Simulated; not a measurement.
# ZnNi, one cell by several methods

```xyz
2
Lattice="2.6509 0.0000 0.0000 0.0000 2.6509 0.0000 0.0000 0.0000 3.1280" Properties=species:S:1:pos:R:3 pbc="T T T"
Zn    1.3254    1.3254    1.5640
Ni    0.0000    0.0000    0.0000
```

Atoms are numbered in the order listed.

Structure from Materials Project entry mp-429 (possibly hypothetical), not relaxed further. The listed cell was then made from it by scaling, straining or moving an atom.

Spin polarisation is left out, and whether a magnetic state lies lower isn't shown here.

Methods: DFT, r2SCAN, PAW with the program's default frozen-core files, scalar-relativistic; DFT, r2SCAN, all-electron LAPW, scalar-relativistic.

For PAW: a Γ-centred 12×12×10 k mesh, Fermi–Dirac smearing of 0.03 eV, cutoff 500 eV, no spin polarisation; the PAW files were made with PBE, and the program remakes their frozen cores for this functional. LAPW targets a basis error of 1 meV/atom. The runs share mesh, smearing and spin set-up. Plane-wave (PAW) pressures include the program's estimate of the Pulay term.

Stress and pressure are positive in compression.

The change that made this cell: volume scaled by 0.95.

PAW results:

| quantity | PAW |
| --- | --- |
| pressure (GPa) | 9.66 |
| stress xx (GPa) | 9.43 |
| stress zz (GPa) | 10.11 |

(1) What does all-electron LAPW give for the same quantities?

## Answers

(1) 
```json
{"quantity": "pressure (GPa)", "LAPW": "9.57"}
{"quantity": "stress xx (GPa)", "LAPW": "9.32"}
{"quantity": "stress zz (GPa)", "LAPW": "10.06"}
```

Cost: of two timed runs behind this (inputs of 2 atoms), the shorter took 13 s of wall time and the longer 42 s, on one thread of Arm Neoverse V1. Launch command: `dft run input.yaml --threads 1 --pin off --max-ram 2048MiB --backend cpu --events-out ev --progress --plain --runs-dir out`. The hosts were shared, and the program was a development build.
